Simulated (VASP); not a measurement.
# ScAl (Pm-3m) in VASP: further runs, part 7 of 7

VASP 6.6.1. The steps go on from the part before.

**103. Equation of state, PBEsol, 19.72 Å³/atom**

File INCAR:

```
SYSTEM = ScAl
PREC = Accurate
ENCUT = 450
EDIFF = 1E-6
ISMEAR = 1
SIGMA = 0.2
LREAL = .FALSE.
LASPH = .TRUE.
NELM = 100
ALGO = Normal
ISIF = 2
LWAVE = .FALSE.
LCHARG = .FALSE.
GGA = PS
ADDGRID = .FALSE.
```

File KPOINTS:

```
Automatic mesh
0
G
  11 11 11
  0 0 0
```

File POSCAR:

```
ScAl
1.0
    3.4037209321      0.0000000000      0.0000000000
    0.0000000000      3.4037209321      0.0000000000
    0.0000000000      0.0000000000      3.4037209321
Sc Al
1 1
Direct
    0.5000000000      0.5000000000      0.5000000000
    0.0000000000      0.0000000000      0.0000000000
```

Command:

```bash
$ cat potpaw_PBE.64/Sc_sv/POTCAR potpaw_PBE.64/Al/POTCAR > POTCAR
$ mpirun -np 1 vasp_std > vasp.out
```

It took 8.2 s on 1 thread of Intel Xeon Platinum 8488C (Sapphire Rapids), shared host; peak memory 0.15 GiB.

The run converged, but some of its settings lie outside the range that counts as converged, so its numbers aren't taken as properties of the crystal.

Results:

```yaml
Free_energy: -11.5988 eV
Pressure: -3.6 GPa
Band_gap_on_the_k_mesh: none (metal or under the smearing width)
```

Caveat: the PAW data sets were made with another functional, which shifts forces and pressure a little.

**104. Equation of state, PBEsol, 18.57 Å³/atom**

Edit INCAR of step 103 so:

```diff
@@ -2,3 +2,3 @@
 PREC = Accurate
-ENCUT = 450
+ENCUT = 550
 EDIFF = 1E-6
```

File KPOINTS:

```
Automatic mesh
0
G
  10 10 10
  0 0 0
```

File POSCAR:

```
ScAl
1.0
    3.3363027133      0.0000000000      0.0000000000
    0.0000000000      3.3363027133      0.0000000000
    0.0000000000      0.0000000000      3.3363027133
Sc Al
1 1
Direct
    0.5000000000      0.5000000000      0.5000000000
    0.0000000000      0.0000000000      0.0000000000
```

Command:

```bash
$ cat potpaw_PBE.64/Sc_sv/POTCAR potpaw_PBE.64/Al/POTCAR > POTCAR
$ mpirun -np 1 vasp_std > vasp.out
```

It took 14 s on 1 thread of Intel Xeon Platinum 8488C (Sapphire Rapids), shared host; peak memory 0.17 GiB.

These settings aren't checked as converged: the numbers below hold their error.

Results:

```yaml
Free_energy: -11.6233 eV
Pressure: 0.8 GPa
Band_gap_on_the_k_mesh: none (metal or under the smearing width)
```

Caveat: the PAW data sets were made with another functional, which shifts forces and pressure a little.

**105. Equation of state, PBEsol, 19.72 Å³/atom**

INCAR is that of step 104.

KPOINTS is that of step 104.

File POSCAR:

```
ScAl
1.0
    3.4037209321      0.0000000000      0.0000000000
    0.0000000000      3.4037209321      0.0000000000
    0.0000000000      0.0000000000      3.4037209321
Sc Al
1 1
Direct
    0.5000000000      0.5000000000      0.5000000000
    0.0000000000      0.0000000000      0.0000000000
```

Potentials or basis: VASP PAW PBE potentials, release 64 (Sc_sv, Al).

Command:

```bash
$ cat potpaw_PBE.64/Sc_sv/POTCAR potpaw_PBE.64/Al/POTCAR > POTCAR
$ mpirun -np 1 vasp_std > vasp.out
```

Run time: 16 s. Hardware: 1 thread of Intel Xeon Platinum 8488C (Sapphire Rapids), shared host; peak memory 0.17 GiB.

The run converged, but some of its settings lie outside the range that counts as converged, so its numbers aren't taken as properties of the crystal.

What came out:

```yaml
Free_energy: -11.6002 eV
Pressure: -3.8 GPa
Band_gap_on_the_k_mesh: none (metal or under the smearing width)
```

Caveat: the PAW data sets were made with another functional, which shifts forces and pressure a little.

**106. Equation of state, PBEsol, 18.57 Å³/atom**

Edit INCAR of step 105 so:

```diff
@@ -1,3 +1,3 @@
 SYSTEM = ScAl
-PREC = Accurate
+PREC = Low
 ENCUT = 550
```

KPOINTS is that of step 105.

File POSCAR:

```
ScAl
1.0
    3.3363027133      0.0000000000      0.0000000000
    0.0000000000      3.3363027133      0.0000000000
    0.0000000000      0.0000000000      3.3363027133
Sc Al
1 1
Direct
    0.5000000000      0.5000000000      0.5000000000
    0.0000000000      0.0000000000      0.0000000000
```

Command:

```bash
$ cat potpaw_PBE.64/Sc_sv/POTCAR potpaw_PBE.64/Al/POTCAR > POTCAR
$ mpirun -np 1 vasp_std > vasp.out
```

Wall time 8 s (1 thread of Intel Xeon Platinum 8488C (Sapphire Rapids), shared host); peak memory 0.12 GiB.

These settings aren't checked as converged: the numbers below hold their error.

Results:

| Item | Value |
| --- | --- |
| Free energy | -11.6240 eV |
| Pressure | 0.9 GPa |
| Band gap on the k mesh | none (metal or under the smearing width) |

Caveat: the PAW data sets were made with another functional, which shifts forces and pressure a little.

**107. Equation of state, PBEsol, 19.72 Å³/atom**

INCAR is that of step 106.

KPOINTS is that of step 106.

File POSCAR:

```
ScAl
1.0
    3.4037209321      0.0000000000      0.0000000000
    0.0000000000      3.4037209321      0.0000000000
    0.0000000000      0.0000000000      3.4037209321
Sc Al
1 1
Direct
    0.5000000000      0.5000000000      0.5000000000
    0.0000000000      0.0000000000      0.0000000000
```

Command:

```bash
$ cat potpaw_PBE.64/Sc_sv/POTCAR potpaw_PBE.64/Al/POTCAR > POTCAR
$ mpirun -np 1 vasp_std > vasp.out
```

It took 9 s on 1 thread of Intel Xeon Platinum 8488C (Sapphire Rapids), shared host; peak memory 0.13 GiB.

These settings aren't checked as converged: the numbers below hold their error.

What came out:

- Free energy: -11.6010 eV
- Pressure: -3.8 GPa
- Band gap on the k mesh: none (metal or under the smearing width)

Caveat: the PAW data sets were made with another functional, which shifts forces and pressure a little.

**108. Equation of state, PBEsol, 18.57 Å³/atom**

Edit INCAR of step 107 so:

```diff
@@ -1,3 +1,3 @@
 SYSTEM = ScAl
-PREC = Low
+PREC = Normal
 ENCUT = 550
```

KPOINTS is that of step 107.

File POSCAR:

```
ScAl
1.0
    3.3363027133      0.0000000000      0.0000000000
    0.0000000000      3.3363027133      0.0000000000
    0.0000000000      0.0000000000      3.3363027133
Sc Al
1 1
Direct
    0.5000000000      0.5000000000      0.5000000000
    0.0000000000      0.0000000000      0.0000000000
```

Potentials or basis: VASP PAW PBE potentials, release 64 (Sc_sv, Al).

Command:

```bash
$ cat potpaw_PBE.64/Sc_sv/POTCAR potpaw_PBE.64/Al/POTCAR > POTCAR
$ mpirun -np 1 vasp_std > vasp.out
```

Wall time 7.5 s (1 thread of Intel Xeon Platinum 8488C (Sapphire Rapids), shared host); peak memory 0.13 GiB.

The run converged, but some of its settings lie outside the range that counts as converged, so its numbers aren't taken as properties of the crystal.

Results:

| Item | Value |
| --- | --- |
| Free energy | -11.6233 eV |
| Pressure | 0.8 GPa |
| Band gap on the k mesh | none (metal or under the smearing width) |

Caveat: the PAW data sets were made with another functional, which shifts forces and pressure a little.

**109. Equation of state, PBEsol, 19.72 Å³/atom**

INCAR is that of step 108.

KPOINTS is that of step 108.

File POSCAR:

```
ScAl
1.0
    3.4037209321      0.0000000000      0.0000000000
    0.0000000000      3.4037209321      0.0000000000
    0.0000000000      0.0000000000      3.4037209321
Sc Al
1 1
Direct
    0.5000000000      0.5000000000      0.5000000000
    0.0000000000      0.0000000000      0.0000000000
```

Command:

```bash
$ cat potpaw_PBE.64/Sc_sv/POTCAR potpaw_PBE.64/Al/POTCAR > POTCAR
$ mpirun -np 1 vasp_std > vasp.out
```

Wall time 8.2 s (1 thread of Intel Xeon Platinum 8488C (Sapphire Rapids), shared host); peak memory 0.14 GiB.

These settings aren't checked as converged: the numbers below hold their error.

Results:

| Property | Result |
| --- | --- |
| Free energy | -11.6002 eV |
| Pressure | -3.8 GPa |
| Band gap on the k mesh | none (metal or under the smearing width) |

Caveat: the PAW data sets were made with another functional, which shifts forces and pressure a little.

**110. Equation of state, PBEsol, 18.57 Å³/atom**

Edit INCAR of step 109 so:

```diff
@@ -1,3 +1,3 @@
 SYSTEM = ScAl
-PREC = Normal
+PREC = Accurate
 ENCUT = 550
@@ -6,3 +6,3 @@
 SIGMA = 0.2
-LREAL = .FALSE.
+LREAL = Auto
 LASPH = .TRUE.
```

KPOINTS is that of step 109.

File POSCAR:

```
ScAl
1.0
    3.3363027133      0.0000000000      0.0000000000
    0.0000000000      3.3363027133      0.0000000000
    0.0000000000      0.0000000000      3.3363027133
Sc Al
1 1
Direct
    0.5000000000      0.5000000000      0.5000000000
    0.0000000000      0.0000000000      0.0000000000
```

Command:

```bash
$ cat potpaw_PBE.64/Sc_sv/POTCAR potpaw_PBE.64/Al/POTCAR > POTCAR
$ mpirun -np 1 vasp_std > vasp.out
```

Wall time 22 s (1 thread of Intel Xeon Platinum 8488C (Sapphire Rapids), shared host); peak memory 0.16 GiB.

These settings aren't checked as converged: the numbers below hold their error.

Results:

```yaml
Free_energy: -11.6239 eV
Pressure: 0.8 GPa
Band_gap_on_the_k_mesh: none (metal or under the smearing width)
```

Caveat: the PAW data sets were made with another functional, which shifts forces and pressure a little.

**111. Equation of state, PBEsol, 19.72 Å³/atom**

INCAR is that of step 110.

KPOINTS is that of step 110.

File POSCAR:

```
ScAl
1.0
    3.4037209321      0.0000000000      0.0000000000
    0.0000000000      3.4037209321      0.0000000000
    0.0000000000      0.0000000000      3.4037209321
Sc Al
1 1
Direct
    0.5000000000      0.5000000000      0.5000000000
    0.0000000000      0.0000000000      0.0000000000
```

Potentials or basis: VASP PAW PBE potentials, release 64 (Sc_sv, Al).

Command:

```bash
$ cat potpaw_PBE.64/Sc_sv/POTCAR potpaw_PBE.64/Al/POTCAR > POTCAR
$ mpirun -np 1 vasp_std > vasp.out
```

It took 29 s on 1 thread of Intel Xeon Platinum 8488C (Sapphire Rapids), shared host; peak memory 0.15 GiB.

The run converged, but some of its settings lie outside the range that counts as converged, so its numbers aren't taken as properties of the crystal.

Results:

| Item | Value |
| --- | --- |
| Free energy | -11.6007 eV |
| Pressure | -3.8 GPa |
| Band gap on the k mesh | none (metal or under the smearing width) |

Caveat: the PAW data sets were made with another functional, which shifts forces and pressure a little.

**112. Equation of state, PBEsol, 18.57 Å³/atom**

Edit INCAR of step 111 so:

```diff
@@ -3,6 +3,6 @@
 ENCUT = 550
-EDIFF = 1E-6
+EDIFF = 1E-4
 ISMEAR = 1
 SIGMA = 0.2
-LREAL = Auto
+LREAL = .FALSE.
 LASPH = .TRUE.
```

KPOINTS is that of step 111.

File POSCAR:

```
ScAl
1.0
    3.3363027133      0.0000000000      0.0000000000
    0.0000000000      3.3363027133      0.0000000000
    0.0000000000      0.0000000000      3.3363027133
Sc Al
1 1
Direct
    0.5000000000      0.5000000000      0.5000000000
    0.0000000000      0.0000000000      0.0000000000
```

Command:

```bash
$ cat potpaw_PBE.64/Sc_sv/POTCAR potpaw_PBE.64/Al/POTCAR > POTCAR
$ mpirun -np 1 vasp_std > vasp.out
```

It took 13 s on 1 thread of Intel Xeon Platinum 8488C (Sapphire Rapids), shared host; peak memory 0.17 GiB.

The run converged, but some of its settings lie outside the range that counts as converged, so its numbers aren't taken as properties of the crystal.

What came out:

| Property | Result |
| --- | --- |
| Free energy | -11.6233 eV |
| Pressure | 0.8 GPa |
| Band gap on the k mesh | none (metal or under the smearing width) |

Caveat: the PAW data sets were made with another functional, which shifts forces and pressure a little.

**113. Equation of state, PBEsol, 19.72 Å³/atom**

INCAR is that of step 112.

KPOINTS is that of step 112.

File POSCAR:

```
ScAl
1.0
    3.4037209321      0.0000000000      0.0000000000
    0.0000000000      3.4037209321      0.0000000000
    0.0000000000      0.0000000000      3.4037209321
Sc Al
1 1
Direct
    0.5000000000      0.5000000000      0.5000000000
    0.0000000000      0.0000000000      0.0000000000
```

Command:

```bash
$ cat potpaw_PBE.64/Sc_sv/POTCAR potpaw_PBE.64/Al/POTCAR > POTCAR
$ mpirun -np 1 vasp_std > vasp.out
```

It took 14 s on 1 thread of Intel Xeon Platinum 8488C (Sapphire Rapids), shared host; peak memory 0.17 GiB.

These settings aren't checked as converged: the numbers below hold their error.

Results:

```
Free energy            : -11.6003 eV
Pressure               : -4.1 GPa
Band gap on the k mesh : none (metal or under the smearing width)
```

Caveat: the PAW data sets were made with another functional, which shifts forces and pressure a little.

**114. Equation of state, PBEsol, 18.57 Å³/atom**

Edit INCAR of step 113 so:

```diff
@@ -3,3 +3,3 @@
 ENCUT = 550
-EDIFF = 1E-4
+EDIFF = 1E-6
 ISMEAR = 1
```

File KPOINTS:

```
Automatic mesh
0
G
  11 11 11
  0 0 0
```

File POSCAR:

```
ScAl
1.0
    3.3363027133      0.0000000000      0.0000000000
    0.0000000000      3.3363027133      0.0000000000
    0.0000000000      0.0000000000      3.3363027133
Sc Al
1 1
Direct
    0.5000000000      0.5000000000      0.5000000000
    0.0000000000      0.0000000000      0.0000000000
```

Potentials or basis: VASP PAW PBE potentials, release 64 (Sc_sv, Al).

Command:

```bash
$ cat potpaw_PBE.64/Sc_sv/POTCAR potpaw_PBE.64/Al/POTCAR > POTCAR
$ mpirun -np 1 vasp_std > vasp.out
```

It took 14 s on 1 thread of Intel Xeon Platinum 8488C (Sapphire Rapids), shared host; peak memory 0.17 GiB.

The run converged, but some of its settings lie outside the range that counts as converged, so its numbers aren't taken as properties of the crystal.

What came out:

| Property | Result |
| --- | --- |
| Free energy | -11.6213 eV |
| Pressure | 0.8 GPa |
| Band gap on the k mesh | none (metal or under the smearing width) |

Caveat: the PAW data sets were made with another functional, which shifts forces and pressure a little.

**115. Equation of state, PBEsol, 19.72 Å³/atom**

INCAR is that of step 114.

KPOINTS is that of step 114.

File POSCAR:

```
ScAl
1.0
    3.4037209321      0.0000000000      0.0000000000
    0.0000000000      3.4037209321      0.0000000000
    0.0000000000      0.0000000000      3.4037209321
Sc Al
1 1
Direct
    0.5000000000      0.5000000000      0.5000000000
    0.0000000000      0.0000000000      0.0000000000
```

Command:

```bash
$ cat potpaw_PBE.64/Sc_sv/POTCAR potpaw_PBE.64/Al/POTCAR > POTCAR
$ mpirun -np 1 vasp_std > vasp.out
```

Wall time 14 s (1 thread of Intel Xeon Platinum 8488C (Sapphire Rapids), shared host); peak memory 0.17 GiB.

These settings aren't checked as converged: the numbers below hold their error.

What came out:

```
Free energy            : -11.5996 eV
Pressure               : -3.6 GPa
Band gap on the k mesh : none (metal or under the smearing width)
```

Caveat: the PAW data sets were made with another functional, which shifts forces and pressure a little.

**116. Equation of state, PBEsol, 18.57 Å³/atom**

Edit INCAR of step 115 so:

```diff
@@ -2,3 +2,3 @@
 PREC = Accurate
-ENCUT = 550
+ENCUT = 700
 EDIFF = 1E-6
```

File KPOINTS:

```
Automatic mesh
0
G
  10 10 10
  0 0 0
```

File POSCAR:

```
ScAl
1.0
    3.3363027133      0.0000000000      0.0000000000
    0.0000000000      3.3363027133      0.0000000000
    0.0000000000      0.0000000000      3.3363027133
Sc Al
1 1
Direct
    0.5000000000      0.5000000000      0.5000000000
    0.0000000000      0.0000000000      0.0000000000
```

Command:

```bash
$ cat potpaw_PBE.64/Sc_sv/POTCAR potpaw_PBE.64/Al/POTCAR > POTCAR
$ mpirun -np 1 vasp_std > vasp.out
```

Wall time 20 s (1 thread of Intel Xeon Platinum 8488C (Sapphire Rapids), shared host); peak memory 0.19 GiB.

The run converged, but some of its settings lie outside the range that counts as converged, so its numbers aren't taken as properties of the crystal.

Results:

| Quantity | Value |
| --- | --- |
| Free energy | -11.6237 eV |
| Pressure | 0.9 GPa |
| Band gap on the k mesh | none (metal or under the smearing width) |

Caveat: the PAW data sets were made with another functional, which shifts forces and pressure a little.

**117. Equation of state, PBEsol, 19.72 Å³/atom**

INCAR is that of step 116.

KPOINTS is that of step 116.

File POSCAR:

```
ScAl
1.0
    3.4037209321      0.0000000000      0.0000000000
    0.0000000000      3.4037209321      0.0000000000
    0.0000000000      0.0000000000      3.4037209321
Sc Al
1 1
Direct
    0.5000000000      0.5000000000      0.5000000000
    0.0000000000      0.0000000000      0.0000000000
```

Potentials or basis: VASP PAW PBE potentials, release 64 (Sc_sv, Al).

Command:

```bash
$ cat potpaw_PBE.64/Sc_sv/POTCAR potpaw_PBE.64/Al/POTCAR > POTCAR
$ mpirun -np 1 vasp_std > vasp.out
```

It took 22 s on 1 thread of Intel Xeon Platinum 8488C (Sapphire Rapids), shared host; peak memory 0.2 GiB.

These settings aren't checked as converged: the numbers below hold their error.

Results:

```yaml
Free_energy: -11.6006 eV
Pressure: -3.8 GPa
Band_gap_on_the_k_mesh: none (metal or under the smearing width)
```

Caveat: the PAW data sets were made with another functional, which shifts forces and pressure a little.

**118. The reference run**

An earlier run on the cell as given: functional PBE; potentials or basis VASP PAW PBE potentials, release 64 (Sc_sv, Al); cutoff 520 eV; k mesh 8 × 8 × 8; occupations fermi-dirac, width 0.05 eV; no spin polarisation.

* Pressure: 0.7 GPa
* Band gap on the k mesh: none (metal or under the smearing width)
